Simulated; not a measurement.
**Structures of Ga2S3: which is lowest?**

Plane-wave DFT with scalar-relativistic PAW potentials, cutoff 500 eV, Γ-centred meshes chosen by cell and gap, Gaussian smearing with energies taken to zero width. Every cell was relaxed (cell and atoms) in a run of its own, within the symmetry of its start. Functional: r2SCAN.

Relaxed structures (starts from databases or built by putting these elements on another compound's sites):
A. Cc, 10 atoms in the computed cell, a = 11.253 Å, b = 6.457 Å, c = 7.059 Å, β = 121.1°; sites (symmetry × multiplicity) Ga 1 × 4 + 1 × 4, S 1 × 4 + 1 × 4 + 1 × 4; start: database
B. Imm2, 5 atoms in the computed cell, a = 3.676 Å, b = 11.134 Å, c = 5.358 Å; sites (symmetry × multiplicity) Ga m.. × 4, S m.. × 4 + mm2 × 2; start: database

Rank them by energy. Could pressure change the order?

```tsv
structure	group	E − E(lowest) (meV/atom)	V (Å³/atom)	gap on mesh (eV)
A	Cc	0.0	21.97	2.33
B	Imm2	2.8	21.93	1.95
```

A is lowest, 3 meV/atom under B. The two lowest differ in volume by under 3 %, too little for a first-order estimate of what pressure does to that pair (other pairs aren't weighed here); with rigid cells even 3 % in favour of the higher one would need about 1 GPa. Other structures may lie lower than all of these, and vibrations aren't counted.

Of two timed runs behind this (r2SCAN cell relaxation; inputs of 5 to 10 atoms), the shorter took 2.6 min of wall time and the longer 13 min, on 1 to 2 threads of Arm Neoverse V1 (where recorded). Launch command of the longer: `dft run input.yaml --threads 2 --pin off --max-ram 5120MiB --backend cpu --events-out ev --progress --plain --runs-dir out`. Some hosts were shared with other jobs. The program was a development build.
